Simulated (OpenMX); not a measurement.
Crystal: GeAs.

```
As Ge
1.0
    -1.86660    1.86660    3.02904
     1.86660   -1.86660    3.02904
     1.86660    1.86660   -3.02904
As Ge
1 1
Cartesian
  0.0000 0.0000 2.5198
  0.0000 0.0000 6.0463
```

Measurements of this composition are mostly on another form, of space group No. 12.

- Program: OpenMX 3.8.5
- Task: single point
- Functional: PBE
- Potentials or basis: OpenMX 2013 PBE set, As7.0-s3p2d2, Ge7.0-s3p2d2, grid cutoff 500 Ry
- k mesh: 11 × 11 × 11
- Occupations: fermi-dirac, width 0.05 eV
- Spin: no spin polarisation

On this cell: pressure 1.8 GPa; largest force 0.158 eV/Å; band gap on the k mesh none (metal or under the smearing width).

The same run follows on a disturbed copy (atoms moved at random, drawn with an rms of 0.05 Å):

```
CELL_PARAMETERS angstrom
-1.86660 1.86660 3.02904
1.86660 -1.86660 3.02904
1.86660 1.86660 -3.02904
ATOMIC_POSITIONS crystal
As 0.43549 0.40775 0.00484
Ge 0.01578 0.00211 0.02095
```

Task: What changes?

Result: The energy (extrapolated to zero smearing) moves by +1.9 meV/atom; pressure 1.8 GPa; largest force 0.234 eV/Å; band gap on the k mesh none (metal or under the smearing width).

Forces on the atoms (eV/Å):
```
As   0.233 -0.017 -0.020
Ge  -0.229 -0.020  0.008
```

The forces don't sum to zero, so they hold noise of the program's grid.

Caveats: the basis of atomic orbitals isn't converged, which shifts pressures, moduli and gaps.

Two timed runs behind this (PBE single point; inputs of 2 atoms) took 85 s of wall time each, on one thread of Arm Neoverse V2. Launch command: `openmx GeAs.dat -nt 1 > GeAs.std`. The hosts were shared with other jobs.
